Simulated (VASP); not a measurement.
Crystal: TiMo.

```
Mo Ti
1.0
     1.59357   -2.36042    0.00000
     1.59357    2.36042    0.00000
     0.00000    0.00000    4.25072
Mo Ti
1 1
Direct
  0.00000 0.00000 0.00000
  0.50000 0.50000 0.50000
```

The cell comes from a database or a generator and needn't be the stable form of this composition.

```yaml
Program: VASP 6.6.1
Task: single point
Functional: PBE
Potentials_or_basis: VASP PAW PBE potentials, release 64 (Mo_sv, Ti_sv)
Cutoff: 520 eV
k_mesh: 10 × 10 × 6
Occupations: fermi-dirac, width 0.05 eV
Spin: no spin polarisation
```

On this cell: pressure -0.2 GPa; largest force under 0.003 eV/Å; band gap on the k mesh none (metal or under the smearing width).

The same run follows on a disturbed copy (atoms moved at random, drawn with an rms of 0.05 Å):

```
Mo Ti
1.0
     1.59357   -2.36042    0.00000
     1.59357    2.36042    0.00000
     0.00000    0.00000    4.25072
Mo Ti
1 1
Direct
  0.00842 0.00481 0.00563
  0.50073 0.49163 0.49888
```

Question: What changes?

Answer: The energy (extrapolated to zero smearing) moves by +3.0 meV/atom; pressure -0.1 GPa; largest force 0.268 eV/Å; band gap on the k mesh none (metal or under the smearing width).

Forces on the atoms (eV/Å):
```
Mo  -0.207 -0.039 -0.165
Ti   0.207  0.039  0.165
```

Stress tensor (GPa, compression positive):
```
-0.01 -0.02  0.05
-0.02 -1.52  0.01
 0.05  0.01  1.12
```

Run times: of two timed runs behind this (PBE single point; inputs of 2 atoms), the shorter needed 40 s of wall time and the longer 2.5 min, on one MPI rank of Intel Xeon Platinum 8488C (Sapphire Rapids). Launch command: `mpirun -np 1 vasp_std > vasp.out`. The hosts were shared with other jobs, which can slow a run.
